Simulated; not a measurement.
The calculation used DFT PBE, scalar-relativistic, plane waves, PAW. Settings: cutoff 420 eV, Γ-centred meshes spaced at most about 0.3 Å⁻¹, and about 0.25 Å⁻¹ or finer for metals (2π included), Gaussian smearing. Collinear spin in cells that started with moments and kept them past the coarse steps, no spin elsewhere.

All energies are static (0 K, no zero-point motion).

Two forms of TiBr₂ were relaxed alike.

A. (site moments Ti 1.5 μB)

```
Ti Br
1.0
     3.73701    0.00000    0.00000
    -1.86851    3.23635    0.00000
     0.00000    0.00000    7.44156
Ti Br
1 2
Direct
  0.00000 0.00000 0.00000
  0.33333 0.66667 0.21452
  0.66667 0.33333 0.78548
```

B. (site moments Ti 1.7 μB)

```
Ti Br
1.0
     0.00000    3.33517    3.33517
     3.33517    0.00000    3.33517
     3.33517    3.33517    0.00000
Ti Br
1 2
Direct
  0.50000 0.50000 0.50000
  0.25000 0.25000 0.25000
  0.75000 0.75000 0.75000
```

**Question.** Which would you expect to be lower, and how large is the difference?

**Answer.** A is lower, by 265 meV/atom. A has the cadmium iodide type, space group P-3m1 (No. 164), 30.0 Å³/atom and no gap on its mesh; B has the fluorite type, space group Fm-3m (No. 225), 24.7 Å³/atom and a gap of 0.89 eV. Counting Br atoms around Ti (those within 1.25 times the shortest such distance or 1.15 times the sum of covalent radii, 1.27 where that leaves under three), A has Ti 6 and B has Ti 8. Origin: A is a cell as deposited in COD, relaxed; B was invented. A third cell relaxed alike, in P-6m2, lies 65 meV/atom below the lower of the two.

Weakly bound directions are ill-defined at this level, which has no dispersion term (P-3m1), and this can change margins and order among such cells. Kohn–Sham gaps at this level usually fall short of measured ones. In such compounds of Ti a zero gap at this level may well be an artefact, since no Hubbard U is applied. Another magnetic order may lie lower. Cells relaxed within their symmetry can be saddle points.

Timing: 3 of the runs behind this (PBE cell relaxation; inputs of 3 atoms) needed 10 to 48 s of wall time each, on one thread of Arm Neoverse V2. Launch command: `dft run input.yaml --threads 1 --pin off --max-ram 2560MiB --backend cpu --events-out ev --progress --plain --runs-dir out`. The hosts were shared, and the program was a development build.
